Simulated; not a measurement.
**HgF: energy along a strain**

HgF, I4/mmm, a = 3.660 Å, c = 10.900 Å (as given, not relaxed at this level: 0.2 GPa, forces to 2.54 eV/Å). The structure is a COD entry; whether it is the stable form wasn't checked. The program: r2SCAN, PAW, 500 eV, Γ-centred 10×10×10 mesh on 4 atoms, Gaussian smearing 0.05 eV; no spin polarisation. Cell vectors (Å): -1.830 1.830 5.450; 1.830 -1.830 5.450; 1.830 1.830 -5.450. The cell is strained by x per cent times the pattern (0 0 0 0 0 1) in the order xx yy zz yz xz xy (engineering shears), with fractional coordinates held. y is the free energy over the start, V0 = 18.252 Å³/atom. Symmetry makes y even in x. Points with a strain past 8.5 % were computed too (2) and aren't used here.

| x (%) | y (meV/atom) |
| --- | --- |
| -5.00 | 2.13 |
| 0.00 | 0.00 |
| 2.50 | 0.52 |
| 6.25 | ? |
| 7.50 | 4.89 |

Problem. Fit y = c2 x² + c4 x⁴ to the other rows, get the stiffness along the pattern, and predict the missing energy.

Solution. Least squares on the rows shown. y = 0.08366 x² + 5.830×10⁻⁵ x⁴. The clamped-ion stiffness p·C·p = 2 × 0.8366 eV × 160.2 / 18.252 Å³ = 14.7 GPa, which is C66 in these axes (second derivative at the start, which stands under stress). At x = 6.25 the fit asked for gives 3.36 meV/atom. The run gave 3.36 meV/atom, the same to the digits shown.

Spin–orbit coupling is left out, which can shift energies with elements as heavy as these.

Run times: 7 of the runs behind this (r2SCAN single point; inputs of 4 atoms) took 45 to 80 s of wall time each (median 53 s), on one thread of Arm Neoverse V1. Launch command: `dft run input.yaml --threads 1 --pin off --max-ram 2560MiB --backend cpu --events-out ev --progress --plain --runs-dir out`. The hosts were shared, so the times are rough. The program was a development build.
